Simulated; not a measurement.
TlCNO: consecutive steps of a trajectory

The calculation used an electronic-structure code, DFT PBEsol, scalar-relativistic, plane waves, PAW. Cutoff 420 eV, shifted (0.5, 0.5, 0.5 steps) 2×2×2 k-points, Fermi–Dirac smearing of 0.02 eV. The mesh is coarse. Spin–orbit coupling is left out, which can shift energies with elements as heavy as these. No spin polarisation.

16 atoms, starting at 1.00 times the perfect crystal's volume (space group Ima2, the cell as given, not relaxed at this level); Langevin thermostat at 200 K (friction 0.005 fs⁻¹), fixed cell; 70 steps of 1 fs. The run is short and not equilibrated.

Positions in Å, velocities in 0.01 Å/fs, forces in eV/Å; dE is the potential energy from the first frame shown.

```xyz
16
Lattice="0.0000 6.3333 0.0000 0.0000 0.0000 6.3433 7.4027 0.0000 0.0000" Properties=species:S:1:pos:R:3:v100:R:3:forces:R:3 pbc="T T T" time_fs=23.00 dE_eV=0.0000 T_K=169
Tl    0.0444   -0.0119    1.5453    0.1909   -0.0252   -0.0234    0.0226   -0.0336   -0.1657
Tl    3.6867    3.1687    4.7224   -0.0432    0.0132   -0.0172    0.0178    0.0125   -0.1394
Tl    3.7077    0.0215    1.5725    0.0445    0.1206    0.0561    0.0238   -0.0148   -0.1819
Tl    7.3750    3.1621    4.6971   -0.1494   -0.0086   -0.1370   -0.0251    0.0233   -0.1487
C     5.5451    3.1404    1.5496   -0.3029   -0.5717   -0.1318   -0.2731   -0.9760    0.7518
C     1.8863    6.3115    4.8374   -0.3040   -0.0492    0.7465   -0.3063   -0.9405    1.4898
C     1.8787    3.1759    1.5781   -0.2074    0.2335   -0.0018   -0.4106   -0.0076    0.1046
C     5.4740    0.1087    4.7190   -0.6591   -0.1336    0.2608   -0.2644   -0.7198   -0.0641
N     5.5476    2.3027    2.4231    0.0682   -0.1424    0.0790    0.1693    0.6519   -0.4109
N     1.8225    5.4928    5.7187   -0.0060   -0.1456    0.2072    0.0806   -0.0377   -0.1983
N     5.4181    0.9589    5.5716   -0.3704    0.8063   -0.2336    0.1995   -0.2999   -0.4204
N     1.8678    4.0512    2.4109    0.2116    0.1916   -0.2984    0.1239   -0.6020   -0.5034
O     1.9079    0.8472    4.0131    0.4348    0.1521    0.0132    0.1154    0.9562   -1.2402
O     5.4902    3.9565    0.6531   -0.1386    0.0732   -0.4588    0.1695    0.3726   -0.1265
O     1.8273    2.2694    0.7435   -0.0334   -0.2185    0.0002    0.2027    0.6751    0.5993
O     5.4818    5.5196    3.8962   -0.2645    0.3165   -0.1388    0.1544    0.9403    0.6539
16
Lattice="0.0000 6.3333 0.0000 0.0000 0.0000 6.3433 7.4027 0.0000 0.0000" Properties=species:S:1:pos:R:3:v100:R:3:forces:R:3 pbc="T T T" time_fs=24.00 dE_eV=-0.0180 T_K=180
Tl    0.0463   -0.0121    1.5450    0.1927   -0.0319   -0.0403    0.0228   -0.0340   -0.1582
Tl    3.6863    3.1688    4.7224   -0.0463    0.0133    0.0038    0.0161   -0.0019   -0.1288
Tl    3.7082    0.0227    1.5731    0.0545    0.1220    0.0646    0.0241   -0.0146   -0.1755
Tl    7.3735    3.1620    4.6958   -0.1599   -0.0220   -0.1178   -0.0248    0.0105   -0.1375
C     5.5419    3.1345    1.5484   -0.3348   -0.5948   -0.1227   -0.2525   -0.5470    0.3501
C     1.8830    6.3107    4.8454   -0.3587   -0.0795    0.8287   -0.2225   -0.3606    0.8392
C     1.8765    3.1783    1.5782   -0.2433    0.2383    0.0174   -0.3767   -0.2862   -0.1435
C     5.4674    0.1070    4.7213   -0.6608   -0.1950    0.2143   -0.2312   -0.4195    0.0846
N     5.5486    2.3016    2.4238    0.1328   -0.0691    0.0506    0.1486    0.5664   -0.3558
N     1.8222    5.4912    5.7204   -0.0619   -0.1785    0.1426    0.0324   -0.2090    0.0239
N     5.4143    0.9668    5.5692   -0.3932    0.7756   -0.2585    0.1924   -0.5300   -0.5747
N     1.8701    4.0529    2.4080    0.2393    0.1480   -0.2760    0.0995   -0.4660   -0.3782
O     1.9123    0.8489    4.0127    0.4442    0.1843   -0.0625    0.0762    0.5638   -0.8306
O     5.4889    3.9570    0.6483   -0.1204    0.0263   -0.4904    0.1723    0.0434    0.2080
O     1.8270    2.2674    0.7435   -0.0407   -0.1839   -0.0002    0.1899    0.8113    0.7149
O     5.4792    5.5232    3.8947   -0.2405    0.4077   -0.1466    0.1333    0.8734    0.6620
16
Lattice="0.0000 6.3333 0.0000 0.0000 0.0000 6.3433 7.4027 0.0000 0.0000" Properties=species:S:1:pos:R:3:v100:R:3:forces:R:3 pbc="T T T" time_fs=25.00 dE_eV=-0.0257 T_K=190
Tl    0.0482   -0.0125    1.5445    0.1817   -0.0435   -0.0530    0.0227   -0.0344   -0.1483
Tl    3.6859    3.1689    4.7224   -0.0366    0.0153   -0.0040    0.0144   -0.0176   -0.1188
Tl    3.7087    0.0240    1.5737    0.0544    0.1251    0.0649    0.0246   -0.0148   -0.1672
Tl    7.3719    3.1618    4.6946   -0.1600   -0.0217   -0.1284   -0.0245   -0.0035   -0.1273
C     5.5384    3.1285    1.5473   -0.3616   -0.5818   -0.1148   -0.2253   -0.1008   -0.0695
C     1.8793    6.3098    4.8540   -0.3844   -0.0731    0.8742   -0.1261    0.2903    0.1041
C     1.8738    3.1805    1.5782   -0.2791    0.2001   -0.0189   -0.3376   -0.5479   -0.3750
C     5.4607    0.1053    4.7240   -0.6829   -0.1324    0.3351   -0.1970   -0.1282    0.2151
N     5.5502    2.3013    2.4244    0.1804    0.0007    0.0806    0.1261    0.4475   -0.2645
N     1.8216    5.4893    5.7220   -0.0584   -0.2114    0.1754   -0.0177   -0.4050    0.2747
N     5.4101    0.9744    5.5667   -0.4461    0.7350   -0.2398    0.1831   -0.7296   -0.6926
N     1.8722    4.0543    2.4049    0.1733    0.1396   -0.3315    0.0744   -0.3167   -0.2415
O     1.9168    0.8510    4.0116    0.4555    0.2190   -0.1514    0.0266    0.1274   -0.3674
O     5.4875    3.9572    0.6432   -0.1715   -0.0066   -0.5164    0.1703   -0.2695    0.5244
O     1.8269    2.2656    0.7437    0.0196   -0.1559    0.0444    0.1727    0.9179    0.8029
O     5.4767    5.5275    3.8936   -0.2630    0.4362   -0.0737    0.1135    0.7849    0.6509
16
Lattice="0.0000 6.3333 0.0000 0.0000 0.0000 6.3433 7.4027 0.0000 0.0000" Properties=species:S:1:pos:R:3:v100:R:3:forces:R:3 pbc="T T T" time_fs=26.00 dE_eV=-0.0229 T_K=190
Tl    0.0500   -0.0129    1.5440    0.1733   -0.0425   -0.0443    0.0223   -0.0363   -0.1368
Tl    3.6855    3.1691    4.7224   -0.0425    0.0121    0.0074    0.0127   -0.0326   -0.1109
Tl    3.7093    0.0252    1.5744    0.0564    0.1238    0.0733    0.0253   -0.0163   -0.1575
Tl    7.3703    3.1615    4.6933   -0.1633   -0.0231   -0.1361   -0.0244   -0.0167   -0.1197
C     5.5346    3.1225    1.5460   -0.3998   -0.6012   -0.1498   -0.1912    0.3242   -0.4648
C     1.8754    6.3089    4.8628   -0.3765   -0.0871    0.8569   -0.0237    0.9181   -0.6141
C     1.8711    3.1822    1.5777   -0.2601    0.1329   -0.0905   -0.2963   -0.7321   -0.5338
C     5.4540    0.1040    4.7271   -0.6598   -0.1282    0.2908   -0.1625    0.1175    0.2988
N     5.5523    2.3014    2.4249    0.2332    0.0110    0.0262    0.1027    0.3086   -0.1505
N     1.8210    5.4869    5.7238   -0.0639   -0.2809    0.1946   -0.0650   -0.5798    0.5009
N     5.4057    0.9816    5.5638   -0.4210    0.6942   -0.3510    0.1709   -0.8648   -0.7445
N     1.8737    4.0556    2.4016    0.1303    0.1164   -0.3367    0.0508   -0.1852   -0.1219
O     1.9215    0.8532    4.0100    0.4801    0.2113   -0.1510   -0.0317   -0.3069    0.1024
O     5.4858    3.9568    0.6383   -0.1684   -0.0816   -0.4473    0.1623   -0.5413    0.7947
O     1.8273    2.2644    0.7443    0.0573   -0.0988    0.0692    0.1516    0.9669    0.8378
O     5.4740    5.5322    3.8932   -0.2838    0.5013   -0.0079    0.0962    0.6769    0.6196
16
Lattice="0.0000 6.3333 0.0000 0.0000 0.0000 6.3433 7.4027 0.0000 0.0000" Properties=species:S:1:pos:R:3:v100:R:3:forces:R:3 pbc="T T T" time_fs=27.00 dE_eV=-0.0140 T_K=179
Tl    0.0517   -0.0134    1.5435    0.1683   -0.0405   -0.0573    0.0218   -0.0407   -0.1265
Tl    3.6850    3.1692    4.7225   -0.0483    0.0119    0.0161    0.0115   -0.0449   -0.1057
Tl    3.7098    0.0264    1.5751    0.0504    0.1126    0.0665    0.0261   -0.0203   -0.1492
Tl    7.3687    3.1613    4.6919   -0.1553   -0.0316   -0.1352   -0.0248   -0.0278   -0.1149
C     5.5303    3.1167    1.5445   -0.4472   -0.5394   -0.1702   -0.1479    0.7158   -0.8269
C     1.8719    6.3085    4.8709   -0.3268    0.0319    0.7274    0.0730    1.3932   -1.1805
C     1.8684    3.1830    1.5765   -0.2881    0.0244   -0.1613   -0.2526   -0.7791   -0.5703
C     5.4474    0.1027    4.7300   -0.6639   -0.1108    0.2762   -0.1257    0.3566    0.3762
N     5.5549    2.3017    2.4247    0.2800    0.0405   -0.0753    0.0783    0.1451   -0.0055
N     1.8206    5.4840    5.7259   -0.0176   -0.3066    0.2290   -0.1040   -0.6723    0.6377
N     5.4019    0.9884    5.5599   -0.3389    0.6575   -0.4370    0.1545   -0.9494   -0.7459
N     1.8749    4.0568    2.3980    0.1051    0.1371   -0.3649    0.0286   -0.1082   -0.0514
O     1.9262    0.8552    4.0083    0.4696    0.1815   -0.1738   -0.0925   -0.6738    0.5126
O     5.4841    3.9559    0.6341   -0.1691   -0.0887   -0.4030    0.1462   -0.7557    1.0028
O     1.8279    2.2638    0.7451    0.0623   -0.0122    0.1076    0.1271    0.9369    0.8028
O     5.4711    5.5374    3.8933   -0.2927    0.5340    0.0300    0.0805    0.5245    0.5448
16
Lattice="0.0000 6.3333 0.0000 0.0000 0.0000 6.3433 7.4027 0.0000 0.0000" Properties=species:S:1:pos:R:3:v100:R:3:forces:R:3 pbc="T T T" time_fs=28.00 dE_eV=-0.0057 T_K=175
Tl    0.0534   -0.0138    1.5429    0.1660   -0.0472   -0.0620    0.0213   -0.0471   -0.1189
Tl    3.6845    3.1693    4.7227   -0.0495    0.0030    0.0167    0.0110   -0.0524   -0.1037
Tl    3.7103    0.0274    1.5758    0.0521    0.0953    0.0745    0.0272   -0.0260   -0.1439
Tl    7.3672    3.1609    4.6905   -0.1493   -0.0323   -0.1414   -0.0259   -0.0348   -0.1135
C     5.5260    3.1118    1.5425   -0.4126   -0.4395   -0.2377   -0.1010    1.0244   -1.1069
C     1.8687    6.3097    4.8777   -0.3104    0.2150    0.6328    0.1532    1.6002   -1.4855
C     1.8654    3.1829    1.5745   -0.3038   -0.0517   -0.2248   -0.2035   -0.7021   -0.4979
C     5.4407    0.1014    4.7329   -0.6762   -0.1553    0.3067   -0.0848    0.5802    0.4363
N     5.5577    2.3021    2.4236    0.2839    0.0410   -0.1317    0.0558   -0.0121    0.1398
N     1.8202    5.4804    5.7283   -0.0453   -0.4064    0.2482   -0.1305   -0.6087    0.6151
N     5.3984    0.9947    5.5552   -0.3754    0.6120   -0.4919    0.1336   -0.9936   -0.7058
N     1.8759    4.0580    2.3943    0.1048    0.0970   -0.3900    0.0051   -0.0814   -0.0252
O     1.9308    0.8569    4.0068    0.4391    0.1476   -0.1263   -0.1493   -0.9339    0.8259
O     5.4823    3.9547    0.6305   -0.1818   -0.1558   -0.2990    0.1245   -0.8951    1.1313
O     1.8287    2.2637    0.7463    0.0965   -0.0054    0.1124    0.0986    0.8364    0.7067
O     5.4684    5.5427    3.8938   -0.2508    0.5367    0.0595    0.0646    0.3461    0.4462
16
Lattice="0.0000 6.3333 0.0000 0.0000 0.0000 6.3433 7.4027 0.0000 0.0000" Properties=species:S:1:pos:R:3:v100:R:3:forces:R:3 pbc="T T T" time_fs=29.00 dE_eV=-0.0015 T_K=163
Tl    0.0550   -0.0143    1.5423    0.1631   -0.0446   -0.0663    0.0210   -0.0541   -0.1136
Tl    3.6841    3.1693    4.7228   -0.0453    0.0042    0.0142    0.0108   -0.0554   -0.1057
Tl    3.7109    0.0284    1.5765    0.0529    0.0913    0.0678    0.0286   -0.0313   -0.1403
Tl    7.3658    3.1606    4.6892   -0.1327   -0.0299   -0.1294   -0.0272   -0.0376   -0.1163
C     5.5219    3.1079    1.5398   -0.4034   -0.3374   -0.3081   -0.0516    1.1804   -1.2274
C     1.8655    6.3123    4.8834   -0.3266    0.3069    0.5077    0.2226    1.5578   -1.5481
C     1.8621    3.1821    1.5718   -0.3584   -0.0944   -0.3038   -0.1489   -0.5353   -0.3392
C     5.4339    0.1001    4.7361   -0.6644   -0.0919    0.3494   -0.0400    0.7547    0.4531
N     5.5605    2.3025    2.4224    0.2755    0.0378   -0.1015    0.0341   -0.1105    0.2264
N     1.8198    5.4762    5.7309   -0.0351   -0.4220    0.2626   -0.1493   -0.4027    0.4506
N     5.3951    1.0005    5.5504   -0.2806    0.5423   -0.4596    0.1088   -0.9945   -0.6255
N     1.8766    4.0590    2.3905    0.0331    0.0925   -0.3639   -0.0205   -0.0988   -0.0411
O     1.9355    0.8581    4.0057    0.5103    0.0875   -0.0773   -0.2031   -1.0926    1.0437
O     5.4807    3.9527    0.6278   -0.1448   -0.2422   -0.2386    0.0991   -0.9438    1.1635
O     1.8297    2.2636    0.7476    0.1186   -0.0232    0.1477    0.0672    0.6921    0.5695
O     5.4659    5.5481    3.8944   -0.2585    0.5318    0.0651    0.0482    0.1715    0.3505
```

Problem. What is the next frame? The thermostat's random kicks make it one of many possible.

Solution.
```xyz
16
Lattice="0.0000 6.3333 0.0000 0.0000 0.0000 6.3433 7.4027 0.0000 0.0000" Properties=species:S:1:pos:R:3:v100:R:3:forces:R:3 pbc="T T T" time_fs=30.00 dE_eV=-0.0021 T_K=164
Tl    0.0567   -0.0147    1.5417    0.1669   -0.0357   -0.0434    0.0211   -0.0605   -0.1098
Tl    3.6836    3.1693    4.7230   -0.0550   -0.0018    0.0112    0.0109   -0.0543   -0.1116
Tl    3.7114    0.0293    1.5772    0.0527    0.0939    0.0612    0.0302   -0.0352   -0.1375
Tl    7.3644    3.1603    4.6879   -0.1411   -0.0272   -0.1317   -0.0287   -0.0369   -0.1232
C     5.5178    3.1053    1.5363   -0.4225   -0.1811   -0.3953    0.0067    1.1490   -1.1484
C     1.8629    6.3157    4.8880   -0.1957    0.3629    0.4085    0.2791    1.3422   -1.4355
C     1.8582    3.1812    1.5690   -0.4231   -0.0787   -0.2608   -0.0904   -0.3263   -0.1418
C     5.4270    0.0993    4.7395   -0.7303   -0.0688    0.3297    0.0110    0.8451    0.4035
N     5.5633    2.3029    2.4216    0.2901    0.0435   -0.0576    0.0078   -0.1101    0.2083
N     1.8194    5.4721    5.7337   -0.0645   -0.3846    0.2915   -0.1627   -0.1167    0.2061
N     5.3921    1.0053    5.5455   -0.3119    0.4256   -0.5199    0.0787   -0.9266   -0.4889
N     1.8766    4.0600    2.3866   -0.0363    0.1068   -0.4225   -0.0479   -0.1219   -0.0615
O     1.9407    0.8586    4.0054    0.5285    0.0032    0.0137   -0.2495   -1.1623    1.1699
O     5.4791    3.9502    0.6258   -0.1685   -0.2679   -0.1716    0.0692   -0.9081    1.1059
O     1.8309    2.2637    0.7494    0.1110    0.0266    0.2171    0.0342    0.5121    0.4004
O     5.4631    5.5535    3.8951   -0.2920    0.5344    0.0591    0.0303    0.0104    0.2641
```

Wall-clock times with 16 atoms in the input: PBEsol single point, 1.6 s; PBEsol dynamics run, 79 s. They ran on 4 threads (processor not recorded). Launch command: `dft run input.yaml --threads 4 --pin off --max-ram 5120MiB --backend cpu --events-out ev --progress --plain --runs-dir out`. The times give a sense of scale, and aren't a controlled comparison. The program was a development build.
